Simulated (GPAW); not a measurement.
Input of a GPAW 26.7.0 run:

Contents of run.py:

```python
from ase import Atoms
from ase.filters import FrechetCellFilter
from ase.io import write
from ase.optimize import BFGS
from ase.units import GPa
from gpaw import GPAW, PW, setup_paths

setup_paths.insert(0, '.')

atoms = Atoms(['Ru', 'Al'],
              cell=[[2.9916, 0.0, 0.0],
                    [0.0, 2.9916, 0.0],
                    [0.0, 0.0, 2.9916]],
              scaled_positions=[[0.5, 0.5, 0.5],
                                [0.0, 0.0, 0.0]],
              pbc=True)

calc = GPAW(mode=PW(600),
            xc='PBEsol',
            kpts={'size': (9, 9, 9), 'gamma': True},
            occupations={'name': 'fermi-dirac', 'width': 0.05},
            nbands=20,
            convergence={'density': 1e-05, 'forces': 0.0001},
            maxiter=150,
            txt='gpaw.txt')
atoms.calc = calc
opt = BFGS(FrechetCellFilter(atoms, scalar_pressure=20 * GPa), trajectory='relax.traj', logfile='-')
done = opt.run(fmax=0.02, steps=60)
calc.write('gs.gpw')
write('result.traj', atoms)
print('Converged:', done)
print('Cell:', atoms.cell.cellpar().round(4))
print('Volume:', round(atoms.get_volume(), 4))
print(atoms.get_scaled_positions().round(5))
```

Potentials or basis: PAW data sets generated in the run's folder for this functional, pw.

The run is started by

```bash
$ gpaw-setup -f PBEsol Al Ru
$ OMP_NUM_THREADS=1 python run.py
```

**Question.** Predict the band gap on the k mesh.

**Answer.** None (metal or under the smearing width).

**Question.** Predict the space group after relaxing (to 0.05 Å).

**Answer.** Pm-3m (No. 221).

**Question.** Predict the relaxed cell.

**Answer.** a = 2.904 Å, b = 2.904 Å, c = 2.904 Å, α = 90.00°, β = 90.00°, γ = 90.00°.

Final structure:
```
Ru Al
1.0
     2.90416    0.00000    0.00000
     0.00000    2.90416    0.00000
     0.00000    0.00000    2.90416
Ru Al
1 1
Direct
  0.50000 0.50000 0.50000
  0.00000 0.00000 0.00000
```

Caveat: the real-space grid changes only in steps as the cell moves.

Cost: the PBEsol cell relaxation behind this (2 atoms in its input) took 44 s of wall time on one thread of Arm Neoverse V2. The host was shared with other jobs, which can slow a run.
